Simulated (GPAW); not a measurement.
Crystal: ZnAg.

```
Ag Zn
1.0
     3.15600    0.00000    0.00000
     0.00000    3.15600    0.00000
     0.00000    0.00000    3.15600
Ag Zn
1 1
Direct
  0.00000 0.00000 0.00000
  0.50000 0.50000 0.50000
```

- Program: GPAW 26.7.0
- Task: single point
- Functional: PBE
- Potentials or basis: GPAW PAW data sets (gpaw-data 1.2.1)
- Cutoff: 600 eV
- Basis: pw
- k mesh: 8 × 8 × 8
- Occupations: fermi-dirac, width 0.05 eV
- Spin: no spin polarisation

On this cell: pressure 2.6 GPa; largest force zero by symmetry; band gap on the k mesh none (metal or under the smearing width).

The same run follows on a disturbed copy (atoms moved at random, drawn with an rms of 0.05 Å):

```
Ag Zn
1.0
     3.15600    0.00000    0.00000
     0.00000    3.15600    0.00000
     0.00000    0.00000    3.15600
Ag Zn
1 1
Cartesian
  -0.0288 0.0049 0.0486
  1.6104 1.5976 1.5658
```

Q: What does the disturbed cell give?

A: The energy (extrapolated to zero smearing) moves by +7.0 meV/atom; pressure 2.9 GPa; largest force 0.323 eV/Å; band gap on the k mesh none (metal or under the smearing width).

Forces on the atoms (eV/Å):
```
Ag   0.226  0.055 -0.224
Zn  -0.225 -0.055  0.224
```

Stress tensor (GPa, compression positive):
```
 2.84  0.07 -0.29
 0.07  2.98 -0.07
-0.29 -0.07  2.84
```

Of two timed runs behind this (PBE single point; inputs of 2 atoms), the shorter took 35 s of wall time and the longer 3.8 min, on one thread of Arm Neoverse N1. The hosts were shared with other jobs.
